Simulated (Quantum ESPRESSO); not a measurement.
AlRh:

```
Rh Al
1.0
     2.97732    0.00000    0.00000
     0.00000    2.97732    0.00000
     0.00000    0.00000    2.97732
Rh Al
1 1
Direct
  0.50000 0.50000 0.50000
  0.00000 0.00000 0.00000
```

The cell comes from a database or a generator and needn't be the stable form of this composition.

* Program: Quantum ESPRESSO 7.5
* Task: phonons
* Functional: PBE
* Potentials or basis: GBRV 1.5 PBE
* Cutoff: 612 eV
* Density cutoff: 4898 eV
* k mesh: 9 × 9 × 9
* Occupations: cold, width 0.2 eV
* Spin: no spin polarisation
* Mixing beta: 0.5
* Most SCF iterations: 120
* SCF threshold: 4e-10 Ry

**Question.** What is the highest optical frequency at the zone centre?

**Answer.** 291 cm⁻¹, a mode of symmetry T1u (IR).

Optical modes at Γ, degenerate ones joined:
```csv
cm⁻¹,components,symmetry,active in
291,3,T1u,IR
```

Caveat: the mesh is thin for the phonons of a metal; the cell is more than 3 GPa from zero pressure, which shifts response properties.

The PBE phonon run behind this took 90 s (wall time) on one thread of Arm Neoverse V2. The host was shared, so the time is rough.
